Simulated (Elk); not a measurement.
# MgTe: the cost of one run

Method: DFT LDA, all-electron APW+lo, scalar-relativistic unless said, in Elk 11.2.3 (patched build).

3 further runs of the same task are left out: 3 set aside as unsound or not needed.

### Step 1. The starting structure

It takes space group P6_3mc (No. 186, hexagonal). Conventional cell: a = 4.520 Å, b = 4.520 Å, c = 7.330 Å, α = 90.00°, β = 90.00°, γ = 120.00°. Mg (site symmetry 3m) has 4 Te at 2.74 to 2.82 Å as nearest neighbours. Around Te (site symmetry 3m) lie 4 Mg at 2.74 to 2.82 Å.

As a file:

```cif
data_structure
_symmetry_space_group_name_H-M 'P6_3mc'
_symmetry_Int_Tables_number 186
_cell_length_a 4.5200
_cell_length_b 4.5200
_cell_length_c 7.3300
_cell_angle_alpha 90.000
_cell_angle_beta 90.000
_cell_angle_gamma 120.000
_cell_volume 129.69
loop_
_atom_site_label
_atom_site_type_symbol
_atom_site_symmetry_multiplicity
_atom_site_Wyckoff_symbol
_atom_site_fract_x
_atom_site_fract_y
_atom_site_fract_z
_atom_site_occupancy
Mg1 Mg 2 b 0.33333 0.66667 0.00000 1
Te1 Te 2 b 0.33333 0.66667 0.38500 1
```

Cartesian axes are those of the input's lattice vectors. The structure goes back to a database entry.

### Step 2. Reference run, ground state, Elk

The input, elk.in:

```
tasks
  0

xctype
  3

rgkmax
  7.5

gmaxvr
  14.0

lmaxapw
  9

lmaxo
  7

lmaxi
  2

nrmtscf
  1.5

lradstp
  4

nempty
  5

epspot
  1e-06

epsengy
  0.0001

maxscl
  150

swidth
  0.001

sppath
  './'

avec
  8.54156208331 0.00000000000 0.00000000000
  -4.27078104165 7.39720975214 0.00000000000
  0.00000000000 0.00000000000 13.85169249351

atoms
  2
  'Mg.in'
  2
  0.333333333333 0.666666666667 0.000000000000   0.000 0.000 0.000
  0.666666666667 0.333333333333 0.500000000000   0.000 0.000 0.000
  'Te.in'
  2
  0.333333333333 0.666666666667 0.385000000000   0.000 0.000 0.000
  0.666666666667 0.333333333333 0.885000000000   0.000 0.000 0.000

ngridk
  6 6 4
```

The species files are Elk's own, with muffin-tin radii of Mg 2.19, Te 2.58 bohr and local orbitals added for Mg d.

Started as:

```sh
$ OMP_NUM_THREADS=2 elk
```

**Question.** How long does this run take on 2 threads of Intel Xeon 6975P-C (Granite Rapids), shared host, and how much memory does it need?

About 28 s, with a peak of 0.15 GiB.
